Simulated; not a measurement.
Crystal: Ge.

```xyz
2
Lattice="-2.5745 2.5745 1.3974 2.5745 -2.5745 1.3974 2.5745 2.5745 -1.3974" Properties=species:S:1:pos:R:3 pbc="T T T"
Ge    0.0000    0.0000    1.3974
Ge    2.5745    0.0000    0.6987
```

This isn't the form of Ge at room conditions, which is diamond.

Base run:

| Quantity | Value |
| --- | --- |
| Program | unnamed code |
| Functional | revPBE |
| Potentials or basis | all-electron LAPW, scalar-relativistic |
| Cutoff | 254 eV (chosen from the basis error) |
| Basis error allowed | 0.001 eV/atom |
| k mesh | 11 × 11 × 11 |
| Occupations | fermi-dirac, width 0.05 eV |
| Spin | no spin polarisation |

Its results: pressure 4.5 GPa.

Question: The run is repeated on the same cell with these changes: functional from revPBE to r2SCAN. What comes out?

Answer: Pressure 0.6 GPa.

Of two timed runs behind this (inputs of 2 atoms), the shorter needed 21 s of wall time and the longer 31 s, on one thread of Arm Neoverse V1 or Intel Xeon Platinum 8488C (Sapphire Rapids). The hosts were shared, and the program was a development build.
